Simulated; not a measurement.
Crystal: Ge2Pt.

```xyz
6
Lattice="5.7790 0.0000 0.0000 0.0000 6.1970 0.0000 0.0000 0.0000 2.9140" Properties=species:S:1:pos:R:3 pbc="T T T"
Pt    2.8895    3.0985    1.4570
Pt    0.0000    0.0000    0.0000
Ge    3.8719    5.4224    1.4570
Ge    1.9071    0.7746    1.4570
Ge    4.7966    2.3239    0.0000
Ge    0.9824    3.8731    0.0000
```

A run of the program on this cell left the log below. Logs are shortened: lines on timing, memory, paths and dates and some standing lists are left out, and cuts for length are marked.

```text
Warning: RAYON_NUM_THREADS=2 ignored (pool sized by the plan → 2); use --threads N
Engine: dft, aarch64-unknown-linux-gnu
Pseudopotentials: kind: paw
Pseudopotential: Pt, paw, valence charge 18, recommended cutoff 420 eV (normal), Pt.paw
Pseudopotential: Ge, paw, valence charge 14, recommended cutoff 420 eV (normal), Ge.paw
Functional definition: PBE
  parameter kappa = 0.804
  parameter beta = 0.06672455060314922
  exchange = pbe_x(kappa = kappa, mu = beta*pi^2/3)
  correlation = pbe_c(beta = beta)
Crystal: 6 atoms, lattice volume = 104.358 Å³
Basis set: ecut = 420 eV, 2031 PW (Γ), exchange–correlation on 80×90×40 points (8 copies of the dense FFT grid, shifted against one another)
Bands: 56, of which v1, the nominal top of the filled ones, is band 46 counted from 1 (45 counted from 0)
Symmetry: 8 space group operations
Space group: Pnnm (ITA 58), of the structure as read, at distance tolerance 4.7e-5 Å
k-points: 45 of 225
[... 26 lines left out ...]
  E_band       = -842.024516
  E_kinetic    = 1725.403248
  E_local      = -12353.685759  (includes V_loc(G=0)·N_el)
  E_nonlocal   = 2068.281449
  E_hartree    = 5205.209524
  E_xc         = -829.700125
  E_vxc        = -869.339315  (∫ρ·V_xc dr)
  E_paw        = -26984.430923  (= ΣΔE_a)
  E_vpaw       = -1823.098673  (= ΣTr[D̂ρ^β])
  E_aug_tail   = 0.001698  (compensation charges beyond the density's cutoff)
  E_ewald      = -11058.954703
  E_smearing   = -0.019800  (= −TS)
  E_closure    = 0.000000  (closes the sum)
  Σ components = -42227.895392   (vs F -42227.895392, Δ=0.00e0)
--- Forces (eV/Å), atoms counted from 1 ---
  atom   1  Pt     0.00000000    -0.00000000     0.00000000
  atom   2  Pt     0.00000000     0.00000000     0.00000000
  atom   3  Ge    -0.31204572    -0.15974353    -0.00000000
  atom   4  Ge     0.31204572     0.15974353     0.00000000
  atom   5  Ge     0.31204572    -0.15974353     0.00000000
  atom   6  Ge    -0.31204572     0.15974353     0.00000000
  max |Σ_I F_I| component: 5.55e-17 eV/Å
--- Stress (GPa, compression-positive) ---
        7.582909       0.000000      -0.000000
        0.000000       4.805478       0.000000
       -0.000000       0.000000       7.169934
  P = ⅓ Tr σ = 6.5194 GPa (65.194 kbar)
--- Band table (eV; the first three rows and the last of 45) ---
  k-point 0: bands = ["-84.3426", "-84.3426", "-38.6832", "-38.6827", "-38.5130", "-38.5125", "-38.4868", "-38.4868", "-10.0234", "-10.0184", "-9.9486", "-9.9473", "-9.9132", "-9.9110", "-9.9059", "-9.9030", "-9.8813", "-9.8781", "-9.8740", "-9.8722", "-9.8646", "-9.8574", "-9.8395", "-9.8390", "-9.8149", "-9.8047", "-9.7763", "-9.7673", "1.9531", "4.1637", "6.0441", "6.1381", "7.5689", "8.5667", "8.7589", "9.9523", "10.1727", "11.0205", "11.1526", "11.3876", "11.4449", "12.1034", "12.1500", "12.2174", "12.2419", "12.4627", "16.1273", "18.9762", "19.8350", "20.1044", "20.5422", "20.8917", "21.0241", "23.1523", "23.5900", "23.5954"]
  k-point 1: bands = ["-84.3420", "-84.3420", "-38.6815", "-38.6810", "-38.5115", "-38.5110", "-38.5039", "-38.5039", "-10.0132", "-10.0083", "-9.9361", "-9.9345", "-9.9176", "-9.9109", "-9.9072", "-9.9012", "-9.8839", "-9.8789", "-9.8788", "-9.8713", "-9.8700", "-9.8636", "-9.8430", "-9.8428", "-9.8135", "-9.8037", "-9.7750", "-9.7667", "2.1789", "4.3643", "6.1360", "6.2559", "7.9041", "8.7172", "9.0419", "10.0431", "10.2288", "10.4033", "11.0500", "11.0622", "11.8892", "11.8946", "12.1094", "12.3206", "12.3941", "13.0125", "16.1044", "17.3722", "19.2237", "20.0778", "20.1750", "20.7677", "21.2515", "21.4638", "21.8290", "22.8380"]
  k-point 2: bands = ["-84.3404", "-84.3404", "-38.6772", "-38.6768", "-38.5472", "-38.5472", "-38.5077", "-38.5073", "-9.9901", "-9.9858", "-9.9316", "-9.9252", "-9.9069", "-9.9039", "-9.8947", "-9.8934", "-9.8896", "-9.8891", "-9.8834", "-9.8790", "-9.8764", "-9.8702", "-9.8527", "-9.8508", "-9.8096", "-9.8016", "-9.7712", "-9.7648", "2.8434", "4.9421", "6.3727", "6.5595", "8.8391", "9.1526", "9.6588", "9.7006", "10.2352", "10.3997", "10.5010", "11.1508", "11.5200", "11.6866", "12.0878", "12.5041", "13.2699", "13.7786", "14.9836", "16.2845", "16.8406", "18.7562", "18.8292", "20.6409", "20.9517", "21.0148", "21.2730", "22.3519"]
  k-point 44: bands = ["-84.3374", "-84.3374", "-38.6690", "-38.6689", "-38.6278", "-38.6278", "-38.5005", "-38.5005", "-9.9595", "-9.9593", "-9.9522", "-9.9516", "-9.9192", "-9.9187", "-9.8999", "-9.8998", "-9.8865", "-9.8857", "-9.8703", "-9.8687", "-9.8501", "-9.8495", "-9.8409", "-9.8408", "-9.8023", "-9.8021", "-9.7589", "-9.7588", "5.6320", "5.7188", "7.3065", "7.4891", "8.9178", "8.9493", "9.2537", "9.5548", "9.9367", "10.4418", "10.5856", "11.0271", "11.3461", "11.4753", "11.9563", "12.1584", "14.3529", "14.3722", "15.2119", "15.4804", "17.2503", "17.2888", "18.4319", "19.0695", "19.4653", "20.3445", "20.5614", "21.1256"]
```

**Question.** What input gives this log?

**Answer.** Single point with PBE, no spin polarisation. The files as run (others can give the same):

input.yaml
```yaml
crystal:
  lattice:
    - [5.779, 0.0, 0.0]
    - [0.0, 6.197, 0.0]
    - [0.0, 0.0, 2.914]
  atoms:
    - { symbol: Pt, position: [0.5, 0.5, 0.5] }
    - { symbol: Pt, position: [0.0, 0.0, 0.0] }
    - { symbol: Ge, position: [0.67, 0.875, 0.5] }
    - { symbol: Ge, position: [0.33, 0.125, 0.5] }
    - { symbol: Ge, position: [0.83, 0.375, 0.0] }
    - { symbol: Ge, position: [0.17, 0.625, 0.0] }
hamiltonian:
  xc: pbe
  pseudopotentials: { kind: paw }
kpoints:
  mp_grid: { grid: [5, 5, 9] }
scf:
  occupations: { method: fermi_dirac, width: 0.05 }
output:
  forces: true
  stress: true
  eigenvalues: true
```

Potentials or basis: built-in PAW.
Command:
```bash
$ dft run input.yaml --threads 2 --pin off --max-ram 5120MiB --backend cpu --events-out ev --progress --plain --runs-dir out
```

Run time: the PBE single point behind this (6 atoms in its input) took 6.7 s of wall time on 2 threads of Arm Neoverse V1, with a peak memory of 0.5 GiB. The host was shared, so the time is rough. The program was a development build.
